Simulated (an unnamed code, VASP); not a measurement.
This is a calculation of TiH for VASP 6.6.1.

The input run.py:

```python
from ase import Atoms
from ase.calculators.vasp import Vasp
from ase.dft.bandgap import bandgap

atoms = Atoms(
    ['Ti', 'Ti', 'H', 'H'],
    cell=[[2.8775815179, 0.0, 0.0], [-1.4387907589, 2.4920586959, 0.0], [0.0, 0.0, 5.263294]],
    scaled_positions=[[0.0, 0.0, 0.5], [0.0, 0.0, 0.0], [0.3333333333, 0.6666666667, 0.25], [0.6666666667, 0.3333333333, 0.75]],
    pbc=True,
)
calc = Vasp(
    directory='calc',
    xc='pbesol',
    pp='PBE',
    setups='recommended',
    pp_version='54',
    prec='Accurate',
    encut=520,
    ediff=1e-07,
    ismear=0,
    sigma=0.02,
    lreal=False,
    lasph=True,
    nelm=80,
    algo='Fast',
    isif=2,
    lwave=False,
    lcharg=False,
    kpts=[11, 11, 5],
    gamma=True,
    nbands=21,
)
atoms.calc = calc

print('energy (eV):', atoms.get_potential_energy())
print('free energy (eV):', atoms.get_potential_energy(force_consistent=True))
print('forces (eV/A):')
print(atoms.get_forces())
print('stress (eV/A^3, Voigt):', atoms.get_stress())
print('Fermi level (eV):', calc.get_fermi_level())
gap, top, bottom = bandgap(calc)
print('band gap (eV):', gap, 'from (spin, k, band)', top, 'to', bottom)
```

Potentials or basis: VASP PAW PBE potentials, release 54 (Ti_sv, H).

Run with:

```bash
$ python run.py
```

Set up the same calculation for the unnamed code. Potentials there: unnamed-code PAW.

As run (the cutoff follows the program's own potentials):

File input.yaml:

```yaml
crystal:
  lattice:
    - [2.8775815179, 0.0, 0.0]
    - [-1.4387907589, 2.4920586959, 0.0]
    - [0.0, 0.0, 5.263294]
  atoms:
    - { symbol: Ti, position: [0.0, 0.0, 0.5] }
    - { symbol: Ti, position: [0.0, 0.0, 0.0] }
    - { symbol: H, position: [0.3333333333, 0.6666666667, 0.25] }
    - { symbol: H, position: [0.6666666667, 0.3333333333, 0.75] }
hamiltonian:
  xc: pbesol
  pseudopotentials: { kind: paw }
kpoints:
  mp_grid: { grid: [11, 11, 5] }
scf:
  occupations: { method: gaussian, width: 0.02 }
output:
  forces: true
  stress: true
  eigenvalues: true
```

Potentials or basis: unnamed-code PAW.

Launch:

```bash
$ dft run input.yaml --threads 2 --pin off --max-ram 5632MiB --backend cpu --events-out ev --progress --plain --runs-dir out
```

Both were run:

|  | VASP | unnamed code | unnamed code less VASP |
| --- | --- | --- | --- |
| gap on the k mesh at the Fermi level (eV) | none | none | - |
| pressure (GPa) | -5.1 | -5.0 | +0.11 |
| largest component of the traceless stress (GPa) | 1.45 | 1.42 | -0.030 |

A gap of «none» marks a metal or a gap that the smearing closes. With one functional, cell and mesh, what is left measures potentials, basis and numerics.

Caveats: the PAW data sets were made with another functional, which shifts forces and pressure a little (VASP); the PAW data sets come from PBE, with cores solved anew for the run's functional, which leaves a small shift of forces and pressure (unnamed code).

Run times:

- unnamed code: 1 s of wall time on 2 threads of an Arm Neoverse V2, started by `dft run input.yaml --threads 2 --pin off --max-ram 5632MiB --backend cpu --events-out ev --progress --plain --runs-dir out`.

Each time is that of a single run on a shared host, so it is rough. A run may also have computed things that aren't shown. The unnamed code was a development build. These times show the scale of the cost.
